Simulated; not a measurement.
## YOF: energy along a strain

YOF, P4/nmm, a = 3.860 Å, c = 5.500 Å. The structure is a Materials Project entry; whether it is the stable form wasn't checked. The program: PBE, PAW, 420 eV, Γ-centred 6×6×4 mesh on 6 atoms, Gaussian smearing 0.05 eV; no spin polarisation. Cell vectors (Å): 3.860 0.000 0.000; 0.000 3.860 0.000; 0.000 0.000 5.500. The cell is strained by x per cent times the pattern (1 1 0 0 0 0) in the order xx yy zz yz xz xy (engineering shears), with fractional coordinates held. y is the free energy over the start, V0 = 13.656 Å³/atom. Points with a strain past 8.5 % were computed too (3) and aren't used here.

| x (%) | y (meV/atom) |
| --- | --- |
| -7.50 | ? |
| -5.00 | 83.45 |
| -2.50 | 19.72 |
| 0.00 | 0.00 |
| 2.50 | 17.50 |
| 5.00 | 66.33 |
| 7.50 | 141.42 |

Fit y = c2 x² + c3 x³ to the other rows, get the stiffness along the pattern, and predict the missing energy.

Least squares on the rows shown. y = 3.0034 x² − 0.065734 x³. The clamped-ion stiffness p·C·p = 2 × 30.03 eV × 160.2 / 13.656 Å³ = 705 GPa. At x = -7.50 the fit asked for gives 196.67 meV/atom. The run gave 199.10 meV/atom, so the fit is 2.43 meV/atom too low, 1.2 % of the span of the series, against an rms of 0.29 meV/atom on the fitted rows. The row lies outside the fitted range. With a term in x⁴ added, a fit to the same known rows predicts 199.22 meV/atom, so most of the miss is curvature that the known rows already hold.

Cost: 10 runs of about 0.37 core-minutes in all, on Intel Xeon 6975P-C (Granite Rapids) (shared hosts).